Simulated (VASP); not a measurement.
Input of a VASP 6.6.1 run:

INCAR

```
ALGO = Normal
EDIFF = 1E-6
EDIFFG = -0.04
ENCUT = 600
GGA = PE
IBRION = 2
ISIF = 3
ISMEAR = 0
LASPH = T
LCHARG = F
LREAL = F
LWAVE = F
NELM = 100
NSW = 60
PREC = Accurate
SIGMA = 0.1
```

The input KPOINTS:

```
k-points
0
Gamma
  6 6 4
```

The input POSCAR:

```
YSi2
1.0
    3.8500000000      0.0000000000      0.0000000000
   -1.9250000000      3.3341980000      0.0000000000
    0.0000000000      0.0000000000      4.1400000000
Y Si
1 2
Direct
    0.0000000000      0.0000000000      0.0000000000
    0.3333330000      0.6666670000      0.5000000000
    0.6666670000      0.3333330000      0.5000000000
```

Potentials or basis: VASP PAW PBE potentials, release 64 (Y_sv, Si).

Run with:

```sh
$ cat potpaw_PBE.64/Y_sv/POTCAR potpaw_PBE.64/Si/POTCAR > POTCAR
$ mpirun -np 1 vasp_std > vasp.out
```

(1) Estimate the relaxed cell.

(2) Estimate the space group after relaxing (to 0.05 Å).

(3) Predict the relaxed volume.

(4) Estimate the band gap on the k mesh.

Results:

(1) a = 4.066 Å, b = 4.066 Å, c = 4.025 Å, α = 90.00°, β = 90.00°, γ = 120.00°.

(2) P6/mmm (No. 191).

(3) 19.21 Å³/atom.

(4) none (metal or under the smearing width).

Caveat: the k mesh is coarse (spacing up to 0.38 Å⁻¹), so the values aren't converged.

Timing: the PBE cell relaxation behind this (3 atoms in its input) needed 87 s on one MPI rank of Intel Xeon Platinum 8259CL (Skylake/Cascade Lake). The host was shared with other jobs, which can slow a run.
